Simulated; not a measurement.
## Two runs on LaZn

The cell comes from COD entry 9008827, which wasn't checked; take it as a given geometry. The listed cell was then made from it by scaling, straining or moving an atom.

First run: DFT, PBE, PAW with the program's default frozen-core files, scalar-relativistic.

Command: `dft run input.yaml --threads 1 --pin off --max-ram 2048MiB --backend cpu --events-out ev --progress --plain --runs-dir out` The run took 12 s on 1 thread of Arm Neoverse V1 (shared host).

```yaml
crystal:
  lattice:
    - [3.6734479077, 0.0, 0.0]
    - [0.0, 3.6734479077, 0.0]
    - [0.0, 0.0, 3.6734479077]
  atoms:
    - { symbol: La, position: [0.5, 0.5, 0.5] }
    - { symbol: Zn, position: [0.0, 0.0, 0.0] }
kpoints:
  mp_grid: { grid: [9, 9, 9] }
scf:
  occupations: { method: fermi_dirac, width: 0.05 }
hamiltonian:
  xc: pbe
  pseudopotentials: { kind: paw }
output:
  forces: true
  stress: true
  efg: { contact_densities: true }
relax:
  f_tol: 0.005
  max_steps: 80
  cell: {}
```

Result: converged; relaxed volume 26.723 Å³/atom; 29 SCF iterations in all.

No spin–orbit coupling, which matters for the heavy atoms here.

The input is then changed:

```diff
@@ -10,5 +10,5 @@
   mp_grid: { grid: [9, 9, 9] }
 scf:
-  occupations: { method: fermi_dirac, width: 0.05 }
+  occupations: { method: gaussian, width: 0.2 }
 hamiltonian:
   xc: pbe
@@ -18,7 +18,13 @@
   stress: true
   efg: { contact_densities: true }
+  write_density: true
+  write_potential: true
+  elf: true
+  volumetric_format: npy
 relax:
   f_tol: 0.005
   max_steps: 80
   cell: {}
+basis:
+  ecutwfc: "51.4 Ry"
```

Q: Predict the outcome of the changed run.

A: It converged; energy at zero smearing -1.8 meV/atom from the first run; relaxed volume 26.734 Å³/atom; 29 SCF iterations in all.
